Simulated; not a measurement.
The system is AlFe3.

```xyz
4
Lattice="0.0000 2.8871 2.8871 2.8871 0.0000 2.8871 2.8871 2.8871 0.0000" Properties=species:S:1:pos:R:3 pbc="T T T"
Fe    4.3307    4.3307    4.3307
Fe    1.4436    1.4436    1.4436
Fe    2.8871    2.8871    2.8871
Al    0.0000    0.0000    0.0000
```

The cell comes from a database or a generator and needn't be the stable form of this composition.

Base run:

| Quantity | Value |
| --- | --- |
| Program | unnamed code |
| Functional | r2SCAN |
| Potentials or basis | all-electron LAPW, scalar-relativistic |
| Cutoff | 280 eV (chosen from the basis error) |
| Basis error allowed | 0.002 eV/atom |
| k mesh | 8 × 8 × 8 |
| Occupations | fermi-dirac, width 0.05 eV |
| Spin | collinear spin, ferromagnetic start |
| Starting moments | [3.0, 3.0, 3.0, 0.0] μB |

Its results: pressure 1.1 GPa; net moment 7.44 μB per cell; site moments Fe +2.65, +2.63; Al -0.15 μB.

Q: The run is repeated on the same cell with these changes: functional from r2SCAN to PBEsol. What comes out?

A: Pressure -9.9 GPa; net moment 6.04 μB per cell; site moments Fe +1.95, +2.43; Al -0.11 μB.

Wall time of the runs with 4 atoms in the input: PBEsol band structure, 31 s; r2SCAN band structure, 41 s. They ran on 4 threads of AMD EPYC 7R43 (Zen 3). Each time covers all that its run computed. The hosts were shared with other jobs. The program was a development build.
